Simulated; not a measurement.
CaH2O2: axial (c/a) deformation path

Method: DFT PBEsol, scalar-relativistic, plane waves, PAW. The runs took a 420 eV cutoff, a Γ-centred 9×9×6 mesh and Gaussian smearing (0.05 eV). No spin polarisation. Energies are free energies at this smearing, counted from the undisturbed cell; pressure is positive in compression.

Zero of the scan (as given, not relaxed at this level; it stands at -2.6 GPa, and it needn't be the usual structure):

```yaml
crystal:
  lattice:
    - [3.86914, 0.00000, 0.00000]
    - [-1.93457, 3.35077, 0.00000]
    - [0.00000, 0.00000, 4.62298]
  atoms:
    - { symbol: Ca, position: [0.00000, 0.00000, 0.97502] }
    - { symbol: H, position: [0.33333, 0.66667, 0.00784] }
    - { symbol: H, position: [0.66667, 0.33333, 0.41913] }
    - { symbol: O, position: [0.33333, 0.66667, 0.79498] }
    - { symbol: O, position: [0.66667, 0.33333, 0.20789] }
```

At fixed volume and fractional coordinates, lengths along (0.000, 0.000, 1.000) are scaled against those across it; ρ is that ratio over its starting value.

```csv
ρ,ΔE (meV/atom)
0.850,162.4
0.920,45.0
0.960,12.6
1.000,0.0
1.050,7.0
1.100,34.7
1.200,136.0
```

(1) Predict the gap on the mesh (eV) at each point.

## Answers

(1)
```
    ρ  gap on the mesh (eV)
0.850                  3.31
0.920                  3.57
0.960                  3.66
1.000                  3.70
1.050                  3.73
1.100                  3.72
1.200                  3.59
```

Timing: 7 of the runs behind this (PBEsol single point; inputs of 5 atoms) took 5.9 to 6.1 s of wall time each (median 6 s), on one thread (processor not recorded). The program was a development build.
